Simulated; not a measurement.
The system is CrCl3.

```
Cr Cl
1.0
     2.99806    1.73093    5.96174
    -2.99806    1.73093    5.96174
     0.00000   -3.46186    5.96174
Cr Cl
2 6
Direct
  0.33347 0.33347 0.33347
  0.66653 0.66653 0.66653
  0.92562 0.28101 0.56935
  0.43065 0.07438 0.71899
  0.07438 0.71899 0.43065
  0.28101 0.56935 0.92562
  0.71899 0.43065 0.07438
  0.56935 0.92562 0.28101
```

The cell is a database's computed one.

| Property | Result |
| --- | --- |
| Program | unnamed code |
| Task | single point |
| Functional | PBEsol |
| Potentials or basis | built-in PAW |
| Cutoff | 420 eV (not typed: the program's choice for these potentials) |
| k mesh | 6 × 6 × 6 |
| Occupations | fermi-dirac, width 0.05 eV |
| Spin | collinear spin, ferromagnetic start |
| Starting moments | [3.0, 3.0, 0.0, 0.0, 0.0, 0.0, 0.0, 0.0] μB |

On this cell: pressure -1.9 GPa; largest force 0.330 eV/Å; net moment 6.00 μB per cell; site moments Cr +2.65; Cl -0.01 μB; band gap on the k mesh 1.57 eV, indirect (least direct gap 1.62 eV).

The same run follows on a disturbed copy (atoms moved at random, drawn with an rms of 0.05 Å):

```
Cr Cl
1.0
     2.99806    1.73093    5.96174
    -2.99806    1.73093    5.96174
     0.00000   -3.46186    5.96174
Cr Cl
2 6
Direct
  0.33669 0.33032 0.33319
  0.66424 0.66085 0.66800
  0.92766 0.27720 0.57159
  0.43849 0.07385 0.72056
  0.06846 0.72225 0.42770
  0.27946 0.57408 0.92087
  0.72329 0.43545 0.06725
  0.57215 0.93744 0.26323
```

What changes?

The energy moves by +10.9 meV/atom; pressure -2.5 GPa; largest force 0.762 eV/Å; net moment 6.00 μB per cell; site moments Cr +2.65, +2.64; Cl -0.01, -0.02 μB; band gap on the k mesh 1.48 eV, indirect (least direct gap 1.55 eV).

Forces on the atoms (eV/Å):
```
Cr  -0.186  0.090  0.188
Cr  -0.205  0.467  0.303
Cl  -0.044  0.195  0.226
Cl   0.073  0.317 -0.689
Cl   0.258 -0.151 -0.307
Cl   0.199 -0.175  0.280
Cl  -0.216 -0.199 -0.421
Cl   0.121 -0.544  0.421
```

Stress tensor (GPa, compression positive):
```
-2.41  0.23 -0.19
 0.23 -2.67  0.58
-0.19  0.58 -2.52
```

Caveats: only a ferromagnetic start was run, and an antiferromagnetic order may lie lower in energy; the PAW data sets come from PBE, with cores solved anew for the run's functional, which leaves a small shift of forces and pressure.

A k mesh can miss the band edges.

Cost: of two timed runs behind this (PBEsol single point; inputs of 8 atoms), the shorter took 18 s of wall time and the longer 1.9 min, on 4 threads of Arm Neoverse V2. Launch command: `dft run input.yaml --threads 4 --pin off --max-ram 11264MiB --backend cpu --events-out ev --progress --plain --runs-dir out`. The hosts were shared, so the times are rough. The program was a development build.
